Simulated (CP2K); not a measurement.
Runs of CP2K 2026.2 on HfS2. It takes space group P-3m1 (No. 164, trigonal). Conventional cell: a = 3.640 Å, b = 3.640 Å, c = 6.056 Å, α = 90.00°, β = 90.00°, γ = 120.00°. Hf (site symmetry -3m) has 6 S at 2.54 Å as nearest neighbours. S (site symmetry 3m) has 3 Hf at 2.54 Å as nearest neighbours. The cell is a database's computed one.

```csv
level,gap on the mesh (eV),pressure (GPa),largest force (eV/Å)
PBEsol,1.18,(a),-
AM05,1.19,-1.3,0.04
TPSS,1.37,1.0,0.19
OLYP,1.40,1.1,0.19
PW91,1.27,0.7,0.11
LDA,(b),-3.1,0.06
```

Alike in all rows: task single point; potentials or basis POTENTIAL_UZH Hf GTH-PBE-q12, S GTH-PBE-q6; TZVP-MOLOPT-PBE-GTH basis; no spin polarisation; cell as given; k mesh 8 × 8 × 5; smearing fermi-dirac 0.05 eV.

Problem. Estimate the missing entries.

Solution. (a) -1.7; (b) 1.11.

Caveats: the potentials were made for another functional, which shifts forces and pressure; spin-orbit coupling is left out, which moves the levels of the heavy elements; an odd mesh through Γ misses points on the zone boundary, where band edges often lie; the basis of atomic orbitals isn't converged, which shifts pressures, moduli and gaps; this functional lacks dispersion, which binds the layers, so the pressure and a relaxed spacing across them are unreliable (some runs).

A k mesh can miss the band edges, and the runs leave out spin-orbit coupling on Hf.

Runs at the PBE level aren't shown here.

Wall-clock times with 3 atoms in the input: PW91 single point, 34 s; LDA single point, 34 s; PBEsol single point, 35 s; AM05 single point, 36 s; OLYP single point, 38 s; TPSS single point, 83 s. They ran on one thread of Arm Neoverse V1. Launch command: `OMP_NUM_THREADS=1 cp2k.psmp -i hfs2_scf.inp -o hfs2_scf.out`. The times give a sense of scale, and aren't a controlled comparison. The hosts were shared, so the times are rough.
